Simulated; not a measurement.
**RuB2**

The computed numbers are results of r²SCAN, scalar-relativistic (no spin polarisation) in a plane-wave PAW code at 500 eV, 10×6×8 k-mesh, Gaussian smearing of 0.05 eV; PAW files: the program's generated set soft_2.

```yaml
crystal:
  lattice:
    - [2.86771, 0.00000, 0.00000]
    - [0.00000, 4.64386, 0.00000]
    - [0.00000, 0.00000, 4.03822]
  atoms:
    - { symbol: B, position: [0.00000, 0.80437, 0.36238] }
    - { symbol: B, position: [0.00000, 0.19563, 0.36238] }
    - { symbol: B, position: [0.50000, 0.30437, 0.63762] }
    - { symbol: B, position: [0.50000, 0.69563, 0.63762] }
    - { symbol: Ru, position: [0.00000, 0.00000, 0.84649] }
    - { symbol: Ru, position: [0.50000, 0.50000, 0.15351] }
```

The chain of runs began from a cell as deposited in COD, expanded in volume.

Cell and atoms are those of this level's equilibrium.

The cell has space group Pmmn (read at 0.01 Å). In it the stress is -0.07, -0.02, 0.07, 0.00, 0.00, 0.00 GPa, so the shape isn't fully relaxed, and the largest force component 0.005 eV/Å. Each change below starts from this cell, without further relaxation. Stress is in GPa, positive in compression, in the order xx, yy, zz, yz, xz, xy; energies are counted from the cell above and are free energies with the smearing's entropy, which match forces and stress in a metal.

Problem. What happens when atom 5 (Ru) is moved by 0.02 Å along z?

Solution. The energy changes by 5.7 meV per cell, and the force on it along the shift is -0.558 eV/Å (−F/u = 27.91 eV/Å²). Stress: -0.20, -0.39, -0.94, 0.00, 0.00, 0.00.
```
atom  Fx (eV/Å)      Fy      Fz
  B1      0.000   0.019   0.166
  B2      0.000  -0.019   0.166
  B3      0.000  -0.058   0.074
  B4      0.000   0.058   0.074
 Ru5      0.000   0.000  -0.558
 Ru6      0.000   0.000   0.078
```
In a harmonic crystal the energy would rise by −½F·u = ½ × 27.91 × 0.02² eV = 5.6 meV, which matches.

Problem. What stress follows from an engineering strain of -2 % in yy, atoms carried along?

Solution. 3.66, 11.98, 3.99, 0.00, 0.00, 0.00 GPa; the energy changes by 39.5 meV per cell.
```
atom  Fx (eV/Å)      Fy      Fz
  B1      0.000  -0.087   0.040
  B2      0.000   0.087   0.040
  B3      0.000  -0.087  -0.040
  B4      0.000   0.087  -0.040
 Ru5      0.000   0.000   0.135
 Ru6      0.000   0.000  -0.135
```
The change of the stress over the strain gives a clamped-atom stiffness of about 600 GPa for this component, a secant value that lies under the elastic constant in tension and over it in compression, by several per cent for each per cent of strain.
In a harmonic crystal the energy would rise by V(½Cε² − σ₀ε), with σ₀ the stress of the unstrained cell, = 40.2 meV, which matches.

Problem. All atoms and the cell are disturbed at random:
```xyz
6
Lattice="2.8382 0.0186 0.0464 0.0301 4.6924 -0.0218 0.0654 -0.0190 4.0635" Properties=species:S:1:pos:R:3 pbc="T T T"
B     0.0410    3.7430    1.4315
B     0.0053    0.9392    1.4148
B     1.4411    1.4199    2.5970
B     1.4923    3.2597    2.6686
Ru    0.0572    0.0002    3.4490
Ru    1.4920    2.3399    0.6449
```
Give the energy change, the stress and the forces.

Solution. 167.9 meV per cell; stress 4.58, -3.87, -5.71, 0.76, -4.15, -2.85 GPa.
```tsv
atom	Fx (eV/Å)	Fy	Fz
B1	0.214	0.599	0.595
B2	0.551	-0.879	0.950
B3	0.209	0.042	0.219
B4	0.000	-0.089	-0.960
Ru5	-0.547	-0.076	-0.700
Ru6	-0.427	0.404	-0.103
```

Cost: 4 timed runs behind this (r2SCAN single point; inputs of 6 atoms) took 5.4 to 32 s of wall time each, on 4 threads of Arm Neoverse V2. Launch command: `dft run input.yaml --threads 4 --pin off --max-ram 7168MiB --backend cpu --events-out ev --progress --plain --runs-dir out`. The hosts were shared, so the times are rough. The program was a development build.
